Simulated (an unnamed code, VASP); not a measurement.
## Two plane-wave programs on BP

The input INCAR:

```
PREC = Accurate
ENCUT = 520
EDIFF = 1E-6
ISMEAR = 0
SIGMA = 0.05
LREAL = F
LASPH = T
NELM = 100
ALGO = Fast
ISIF = 2
LWAVE = F
LCHARG = F
GGA = PE
NBANDS = 16
```

The input KPOINTS:

```
regular mesh
0
Gamma
  12 12 6
```

File POSCAR:

```
BP
1.0
    3.3317898398      0.0000000000      0.0000000000
   -1.6658949199      2.6369100310      0.0000000000
    0.0000000000      0.0000000000      5.2900735300
B P
2 2
Direct
    0.6666666667      0.3333333333      0.5004073400
    0.3333333333      0.6666666667      0.0004073400
    0.6666666667      0.3333333333      0.8745926600
    0.3333333333      0.6666666667      0.3745926600
```

Input for the unnamed code:

```yaml
crystal:
  lattice:
    - [3.3317898398, 0.0, 0.0]
    - [-1.6658949199, 2.636910031, 0.0]
    - [0.0, 0.0, 5.29007353]
  atoms:
    - { symbol: B, position: [0.6666666667, 0.3333333333, 0.50040734] }
    - { symbol: B, position: [0.3333333333, 0.6666666667, 0.00040734] }
    - { symbol: P, position: [0.6666666667, 0.3333333333, 0.87459266] }
    - { symbol: P, position: [0.3333333333, 0.6666666667, 0.37459266] }
basis:
  ecutwfc: 420
kpoints:
  mp_grid: { grid: [12, 12, 6] }
hamiltonian:
  xc: pbe
scf:
  occupations: { method: gaussian, width: 0.05 }
output:
  forces: true
  stress: true
  eigenvalues: true
```

Change from the starting cell: strain +0.0450 x Voigt [1, -1, 0, 0, 0, 0], atoms carried along.

Alike in both runs: task single point; functional PBE; k mesh 12 × 12 × 6; occupations gaussian, width 0.05 eV; no spin polarisation.

```csv
,VASP,unnamed code
version,VASP 6.6.1,unnamed code
potentials or method,"VASP PAW PBE potentials, release 64 (B, P)","scalar-relativistic, plane waves, PAW"
plane-wave cutoff (eV),520,420
valence electrons in the cell,16,16
```

```tsv
	VASP	unnamed code	unnamed code less VASP
gap on the k mesh at the Fermi level (eV)	0.10	0.11	+0.010
least direct gap on the mesh (eV)	2.05	2.06	+0.007
pressure (GPa)	2.8	3.0	+0.24
largest component of the traceless stress (GPa)	17.98	17.96	-0.016
rms of the force components (eV/Å)	0.426	0.429	+0.0030
```

Atom by atom the forces differ by 0.003 eV/Å (rms over components).

A k mesh can miss the band edges.
